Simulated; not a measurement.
**Li3N: one crystal by all-electron and frozen-core methods**

The same cell of Li3N is computed with full-potential LAPW, PAW with frozen cores and all-electron PAW on datasets made for the crystal, to set the results side by side.

Computed with an electronic-structure code (DFT PBE, scalar-relativistic, unless a step's input says otherwise).

### 1 The system as given

It takes space group P6/mmm (No. 191, hexagonal). Conventional cell: a = 3.677 Å, b = 3.677 Å, c = 3.880 Å, α = 90.00°, β = 90.00°, γ = 120.00°. Li (site symmetry 6/mmm) has 2 N at 1.94 Å as nearest neighbours. Li (site symmetry -6m2) has 3 Li at 2.12 Å and 3 N at 2.12 Å as nearest neighbours. N (site symmetry 6/mmm) has 8 Li at 1.94 to 2.12 Å as nearest neighbours.

Structure file:

```xyz
4
Lattice="3.6768 0.0000 0.0000 -1.8384 3.1842 0.0000 0.0000 0.0000 3.8805" Properties=species:S:1:pos:R:3 pbc="T T T"
Li    0.0000    0.0000    1.9402
Li    0.0000    2.1228    0.0000
Li    1.8384    1.0614    0.0000
N     0.0000    0.0000    0.0000
```

The structure is an experimental refinement, used without relaxation.

Atoms are numbered in the order of the input: Li1, Li2, Li3, N4.

### 2 Full-potential LAPW

File input.yaml:

```yaml
crystal:
  lattice:
    - [3.67679, 0.0, 0.0]
    - [-1.838395, 3.1841935444, 0.0]
    - [0.0, 0.0, 3.88047]
  atoms:
    - { symbol: Li, position: [0.0, 0.0, 0.5] }
    - { symbol: Li, position: [0.3333333333, 0.6666666667, 0.0] }
    - { symbol: Li, position: [0.6666666667, 0.3333333333, 0.0] }
    - { symbol: "N", position: [0.0, 0.0, 0.0] }
kpoints:
  mp_grid: { grid: [9, 9, 8] }
  band_path:
    path:
      - [0.0, 0.0, 0.0]
      - [0.5, 0.0, 0.0]
      - [0.3333333333, 0.3333333333, 0.0]
      - [0.0, 0.0, 0.0]
      - [0.0, 0.0, 0.5]
      - [0.5, 0.0, 0.5]
      - [0.3333333333, 0.3333333333, 0.5]
      - [0.0, 0.0, 0.5]
      - [0.5, 0.0, 0.5]
    npoints: 14
scf:
  occupations: { method: fermi_dirac, width: 0.03 }
hamiltonian:
  xc: pbe
  pseudopotentials: { kind: all_electron, lapw: { basis_error: 0.0005 } }
output:
  forces: true
  stress: true
  eigenvalues: true
  populations: true
  dos: { projected: true, de: 0.2, e_range: [-14, 8] }
```

Run with:

```sh
> dft run input.yaml --threads 1 --pin off --max-ram 4096MiB --backend cpu --events-out ev --progress --plain --runs-dir out
```

The program printed (excerpt; [...] marks lines left out):

```text
Li: projections on atomic orbitals take those of the free atom 1s2 2s1, of charge +0.00 (hamiltonian.pseudopotentials.projection_atoms)
N: projections on atomic orbitals take those of the free atom 1s2 2s2 2p3, of charge +0.00 (hamiltonian.pseudopotentials.projection_atoms)
LAPW: plane waves up to 9.043 Å⁻¹, error target 5.0e-4 eV per atom; small_component_spin mean_spin; Li in spheres of 0.896 Å, 3 of its electrons in bands, Dirac shells []; N in spheres of 1.045 Å, 7 of its electrons in bands, Dirac shells []
[...]
Pseudopotentials: kind: all_electron
Pseudopotential: Li, LAPW, valence charge 3, Koelling and Harmon's equation, gaussian nucleus
Pseudopotential: N, LAPW, valence charge 7, Koelling and Harmon's equation, gaussian nucleus
Functional definition: PBE
[...]
Crystal: 4 atoms, lattice volume = 45.431 Å³
Basis set: ecut = 311.56248472697627 eV, 575 PW (Γ), exchange–correlation at level 2
Bands: 12, of which v1, the nominal top of the filled ones, is band 8 counted from 1 (7 counted from 0)
Symmetry: 24 space group operations
Space group: P6/mmm (ITA 191), of the structure as read, at distance tolerance 3.6e-5 Å
k-points: 60 of 648
[...]
SCF iter   1: F=—  HF=-2109.771854 eV  |F-HF|=—  |Δ(HF+E_count)|=         —  Δρ=1.07e-1  dr2=1.08e1  ethr=6.76e-2  ⟨swp⟩=2.0  Hψ=4819  notcnv=0
[...]
the basis was enlarged: its passes take 443.0 KiB over the memory plan, 1 of 1 planned eigensolver slots
[...]
SCF iter   8: F=-2105.708875 eV  HF=-2105.708875 eV  |F-HF|=4.07e-9  |Δ(HF+E_count)|=   3.01e-7  Δρ=3.00e-6  dr2=1.11e-8  ethr=1.51e-9  ⟨swp⟩=3.0  Hψ=2068  notcnv=0
[...]
NSCF: frozen V_eff on 113 k-points
SCF converged after 8 iterations
Free energy (F): -2105.708875 eV
[...]
E sigma→0 (E₀):  -2105.708875 eV
Fermi energy:    2.657298 eV
[...]
--- Forces (eV/Å), atoms counted from 1 ---
  atom   1  Li    -0.00000000     0.00000000     0.00000000
  atom   2  Li    -0.00000000     0.00000000     0.00000000
  atom   3  Li    -0.00000000    -0.00000000     0.00000000
  atom   4  N      0.00000000    -0.00000000     0.00000000
[...]
--- Stress (GPa, compression-positive) ---
       -1.716672      -0.000000       0.000000
        0.000000      -1.716672       0.000000
        0.000000       0.000000      -0.708400
  P = ⅓ Tr σ = -1.3806 GPa (-13.806 kbar)
--- Band table (eV; the first three rows and the last of 60) ---
  k-point 0: bands = ["-372.2351", "-42.4389", "-42.1255", "-41.8939", "-9.3074", "0.6531", "1.9246", "1.9246", "3.1435", "9.2943", "9.2943", "10.2996"]
[...]
--- Löwdin populations: 4 sites ---
  site symbol       q [e]
     0     Li      2.4330
     1     Li      2.3732
     2     Li      2.3732
     3      N      8.5809
  spilling = 0.014982 (of n_electrons = 16.000000)
```

Run time: 9.9 s. Hardware: 1 thread of Intel Xeon 6975P-C (Granite Rapids), shared host; peak memory 0.36 GiB.

In short: pressure -1.38 GPa; gap 1.01 eV, indirect from A to Γ.

Levels at the path's labelled points, in eV from the valence-band top:

| point | band 5 | band 6 | band 7 | band 8 | band 9 | band 10 | band 11 |
| --- | --- | --- | --- | --- | --- | --- | --- |
| Γ | -11.44 | -1.48 | -0.21 | -0.21 | 1.01 | 7.16 | 7.16 |
| M | -11.33 | -2.29 | -1.19 | -0.73 | 4.34 | 4.63 | 7.00 |
| K | -11.32 | -1.93 | -1.93 | -0.63 | 5.18 | 5.18 | 7.03 |
| Γ | -11.44 | -1.48 | -0.21 | -0.21 | 1.01 | 7.16 | 7.16 |
| A | -11.50 | -2.63 | 0.00 | 0.00 | 3.89 | 6.48 | 7.98 |
| L | -11.44 | -1.40 | -0.89 | -0.68 | 1.19 | 5.83 | 7.71 |
| H | -11.43 | -1.27 | -1.27 | -0.39 | 2.41 | 2.41 | 8.97 |
| A | -11.50 | -2.63 | 0.00 | 0.00 | 3.89 | 6.48 | 7.98 |
| L | -11.44 | -1.40 | -0.89 | -0.68 | 1.19 | 5.83 | 7.71 |

States per cell, counted by energy window (eV from the valence-band top, on a grid of 0.20 eV):

| from | to | total | N 2p | Li 2s |
| --- | --- | --- | --- | --- |
| -10 | -9 | 0.00 | 0.00 | 0.00 |
| -9 | -8 | 0.00 | 0.00 | 0.00 |
| -8 | -7 | 0.00 | 0.00 | 0.00 |
| -7 | -6 | 0.00 | 0.00 | 0.00 |
| -6 | -5 | 0.00 | 0.00 | 0.00 |
| -5 | -4 | 0.00 | 0.00 | 0.00 |
| -4 | -3 | 0.00 | 0.00 | 0.00 |
| -3 | -2 | 0.51 | 0.31 | 0.19 |
| -2 | -1 | 2.88 | 2.19 | 0.54 |
| -1 | 0 | 2.60 | 2.33 | 0.15 |
| 0 | 1 | 0.00 | 0.00 | 0.00 |
| 1 | 2 | 0.25 | 0.03 | 0.06 |
| 2 | 3 | 1.13 | 0.30 | 0.41 |
| 3 | 4 | 0.62 | 0.15 | 0.26 |
| 4 | 5 | 0.53 | 0.05 | 0.25 |
| 5 | 6 | 0.72 | 0.06 | 0.40 |

### 3 PAW with frozen cores

Changes to input.yaml since step 2:

```diff
@@ -28,3 +28,3 @@
   xc: pbe
-  pseudopotentials: { kind: all_electron, lapw: { basis_error: 0.0005 } }
+  pseudopotentials: { kind: paw }
 output:
@@ -33,3 +33,9 @@
   eigenvalues: true
+  efg: { contact_densities: true }
   populations: true
+  bader: true
   dos: { projected: true, de: 0.2, e_range: [-14, 8] }
+  write_density: true
+  write_potential: true
+  elf: true
+  volumetric_format: npy
```

Run with:

```sh
> dft run input.yaml --threads 1 --pin off --max-ram 4096MiB --backend cpu --events-out ev --progress --plain --runs-dir out
```

The program printed (excerpt; [...] marks lines left out):

```text
[...]
Pseudopotentials: kind: paw
Pseudopotential: Li, paw, valence charge 3, recommended cutoff 420 eV (normal)
Pseudopotential: N, paw, valence charge 5, recommended cutoff 420 eV (normal)
[... 1 set-up line as earlier in the session ...]
[...]
Crystal: 4 atoms, lattice volume = 45.431 Å³
Basis set: ecut = 420 eV, 889 PW (Γ), exchange–correlation on 50×50×54 points (8 copies of the dense FFT grid, shifted against one another)
Bands: 11, of which v1, the nominal top of the filled ones, is band 7 counted from 1 (6 counted from 0)
[... 2 set-up lines as earlier in the session ...]
k-points: 60 of 648
[...]
SCF iter   1: F=—  HF=-999.581532 eV  |F-HF|=—  |Δ(HF+E_count)|=         —  Δρ=6.13e-4  dr2=1.10e-4  ethr=1.77e-3  ⟨swp⟩=4.4  Hψ=3454  notcnv=0
[...]
  atom   3  Li    -0.00000000    -0.00000000     0.00000000
  atom   4  N      0.00000000     0.00000000     0.00000000
[...]
--- Stress (GPa, compression-positive) ---
       -1.704161      -0.000000       0.000000
        0.000000      -1.704161       0.000000
        0.000000       0.000000      -0.721453
  P = ⅓ Tr σ = -1.3766 GPa (-13.766 kbar)
--- Band table (eV; the first three rows and the last of 60) ---
  k-point 0: bands = ["-42.3143", "-42.0018", "-41.7693", "-9.1806", "0.7826", "2.0554", "2.0554", "3.2715", "9.4279", "9.4279", "10.4314"]
[...]
--- Löwdin populations: 4 sites ---
  site symbol       q [e]
     0     Li      2.4209
     1     Li      2.3758
     2     Li      2.3758
     3      N      6.5785
  spilling = 0.017783 (of n_electrons = 14.000000)
--- Bader charges: 4 sites ---
  site symbol  charge [e]  shift [e]
     0     Li      0.8350     0.0012
     1     Li      0.8250     0.0007
     2     Li      0.8250     0.0007
     3      N     -2.4850     0.0025
  estimated error of the sums over rays = 3.0e-4 e
```

It took 23 s on 1 thread of Intel Xeon 6975P-C (Granite Rapids), shared host; peak memory 0.38 GiB.

In short: pressure -1.38 GPa; gap 1.01 eV, indirect from A to Γ.

| atom | Bader charge (e) | basin volume (Å³) |
| --- | --- | --- |
| Li1 | +0.84 | 4.15 |
| Li2 | +0.82 | 3.69 |
| N4 | -2.48 | 33.90 |

Density in the ab plane at z = 0.000 (fractional), which holds Li and N.

Values in e/Å³, 12 rows by 12 columns:
```
3.19 2.01 0.79 0.31 0.15 0.11 0.11 0.15 0.30 0.77 1.97 3.17
1.55 0.79 0.35 0.21 0.48 0.85 0.37 0.18 0.34 0.75 1.51 1.97
0.54 0.31 0.21 1.09 4.34 4.22 0.94 0.18 0.30 0.52 0.75 0.77
0.22 0.15 0.48 4.34 8.36 4.25 0.54 0.15 0.21 0.30 0.34 0.30
0.11 0.11 0.85 4.22 4.25 0.88 0.12 0.11 0.15 0.18 0.18 0.15
0.08 0.11 0.37 0.94 0.54 0.12 0.08 0.12 0.54 0.94 0.37 0.11
0.11 0.15 0.18 0.18 0.15 0.11 0.12 0.88 4.25 4.22 0.85 0.11
0.22 0.30 0.34 0.30 0.21 0.15 0.54 4.25 8.36 4.34 0.48 0.15
0.54 0.77 0.75 0.52 0.30 0.18 0.94 4.22 4.34 1.09 0.21 0.31
1.55 1.97 1.51 0.75 0.34 0.18 0.37 0.85 0.48 0.21 0.35 0.79
3.19 3.17 1.97 0.77 0.30 0.15 0.11 0.11 0.15 0.31 0.79 2.01
3.45 3.19 1.55 0.54 0.22 0.11 0.08 0.11 0.22 0.54 1.55 3.19
```
Columns run along a and rows up along b, over one cell in 12 and 12 even steps from the bottom left corner. Atoms in the plane (fractional): Li at (0.33, 0.67), Li at (0.67, 0.33), N at (0.00, 0.00).

ELF in the same plane.

Ten even steps from '0' (0.02) to '9' (0.98):
```
146788753100001467887631
578887531000001467887654
788874200111001367888777
887641014664100367888888
876310268996201367788888
753102699995201467777777
431016899983101345555555
210027999841001222222222
000025665310000000000000
000002221000000012220000
000000000000001356652000
222222222210014899972001
455555554310138999861013
777777776410259999620135
888888776310269986201367
888888876300146641014678
777788876310011100247888
545678876410000013578887
113678876410000135788764
014688875310001357888641
```
Columns run along a and rows up along b, over one cell in 24 and 20 even steps from the bottom left corner. Atoms in the plane (fractional): Li at (0.33, 0.67), Li at (0.67, 0.33), N at (0.00, 0.00).

Both are smooth fields of the valence electrons: close to the nuclei they are not physical.

The highest ELF values outside the cores: 0.85 in the shell around N, 0.8 Å from N.

### 4 All-electron PAW on datasets made for the crystal

Changes to input.yaml since step 3:

```diff
@@ -23,3 +23,3 @@
       - [0.5, 0.0, 0.5]
-    npoints: 14
+    npoints: 8
 scf:
@@ -28,3 +28,3 @@
   xc: pbe
-  pseudopotentials: { kind: paw }
+  pseudopotentials: { kind: all_electron, datasets: crystal }
 output:
@@ -34,8 +34 @@
   efg: { contact_densities: true }
-  populations: true
-  bader: true
-  dos: { projected: true, de: 0.2, e_range: [-14, 8] }
-  write_density: true
-  write_potential: true
-  elf: true
-  volumetric_format: npy
```

Run with:

```sh
> dft run input.yaml --threads 1 --pin off --max-ram 4096MiB --backend cpu --events-out ev --progress --plain --runs-dir out
```

The program printed (excerpt; [...] marks lines left out):

```text
[...]
[... 1 set-up line as earlier in the session ...]
Pseudopotential: Li, paw, valence charge 3, recommended cutoff 440 eV (normal), Koelling and Harmon's equation, gaussian nucleus
Pseudopotential: N, paw, valence charge 5, recommended cutoff 440 eV (normal), Koelling and Harmon's equation, gaussian nucleus
[... 1 set-up line as earlier in the session ...]
[...]
Crystal: 4 atoms, lattice volume = 45.431 Å³
Basis set: ecut = 440 eV, 925 PW (Γ), exchange–correlation on 54×54×54 points (8 copies of the dense FFT grid, shifted against one another)
Bands: 8, of which v1, the nominal top of the filled ones, is band 4 counted from 1 (3 counted from 0)
[... 2 set-up lines as earlier in the session ...]
k-points: 60 of 648
[...]
       -0.000000      -1.720661       0.000000
        0.000000       0.000000      -0.707980
  P = ⅓ Tr σ = -1.3831 GPa (-13.831 kbar)
  It holds what live shells' own plane waves past their cutoff add
--- PAW observables at the nuclei: V_zz in 10²¹ V/m², potentials from the cell's mean, atoms counted from 1 ---
  atom   1  Li V_zz =    -0.610701   η = 0.0000   by run symmetry: allowed
            electrostatic potential = -165.260302 V   contact ρ = 94.851534 e/Å³
  atom   2  Li V_zz =    +0.288180   η = 0.0000   by run symmetry: allowed
            electrostatic potential = -164.832721 V   contact ρ = 94.776938 e/Å³
  atom   3  Li V_zz =    +0.288180   η = 0.0000   by run symmetry: allowed
            electrostatic potential = -164.832721 V   contact ρ = 94.776938 e/Å³
  atom   4  N  V_zz =    +0.872060   η = 0.0000   by run symmetry: allowed
            electrostatic potential = -509.560948 V   contact ρ = 1415.108628 e/Å³
--- Band table (eV; the first three rows and the last of 60) ---
  k-point 0: bands = ["-9.3074", "0.6531", "1.9245", "1.9245", "3.1439", "9.2943"]
[...]
```

It took 12 s on 1 thread of Intel Xeon 6975P-C (Granite Rapids), shared host; peak memory 0.58 GiB.

In short: pressure -1.38 GPa; gap 1.01 eV, indirect from A to Γ; Vzz Li1 -0.61 (η = 0.00), Li2 0.29 (η = 0.00), N4 0.87 (η = 0.00) (10²¹ V/m²).

| atom | contact density (e/Å³) |
| --- | --- |
| Li1 | 94.85153 |
| Li2 | 94.77694 |
| N4 | 1415.109 |

### 5 The methods compared

Highest filled and lowest empty level at the labelled points (eV from each run's valence-band top):

| point | LAPW top | LAPW bottom | PAW top | PAW bottom | crystal datasets top | crystal datasets bottom |
| --- | --- | --- | --- | --- | --- | --- |
| Γ | -0.21 | 1.01 | -0.21 | 1.01 | -0.21 | 1.01 |
| M | -0.73 | 4.34 | -0.73 | 4.34 | -0.73 | 4.34 |
| K | -0.63 | 5.18 | -0.63 | 5.18 | -0.63 | 5.18 |
| Γ | -0.21 | 1.01 | -0.21 | 1.01 | -0.21 | 1.01 |
| A | 0.00 | 3.89 | 0.00 | 3.89 | 0.00 | 3.89 |
| L | -0.68 | 1.19 | -0.68 | 1.19 | -0.68 | 1.19 |
| H | -0.39 | 2.41 | -0.39 | 2.41 | -0.39 | 2.41 |
| A | 0.00 | 3.89 | 0.00 | 3.89 | 0.00 | 3.89 |
| L | -0.68 | 1.19 | -0.68 | 1.19 | -0.68 | 1.19 |

```
          method  pressure (GPa)  gap (eV)  Vzz Li1 (10²¹ V/m²)  Vzz Li2 (10²¹ V/m²)  Vzz N4 (10²¹ V/m²)  SCF cycles
            LAPW           -1.38      1.01                    –                    –                   –           8
             PAW           -1.38      1.01                    –                    –                   –           6
crystal datasets           -1.38      1.01                -0.61                 0.29                0.87          11
```

### 6 Summary of results

```
           quantity                                              value
           pressure  LAPW -1.38, PAW -1.38, crystal datasets -1.38 GPa
         gap (LAPW)                      1.01 eV, indirect from A to Γ
Bader charges (PAW)                   Li1 +0.84, Li2 +0.82, N4 -2.48 e
  highest ELF (PAW)                                0.85, 0.77 Å from N
```

**Reading.** At this geometry the cell is under tension of 1.4 GPa, so it would shrink if let go. A gap opens: 1.01 eV, indirect from A to Γ. It is the Kohn-Sham gap of a semilocal functional. N 2p states make 93 % of the projected weight in the top eV of the valence band. The projection holds only the atomic shells that the datasets carry (Li 2s, N 2s, N 2p in this range). PAW lies less than 0.01 GPa from LAPW in pressure and less than 0.01 eV in the gap.
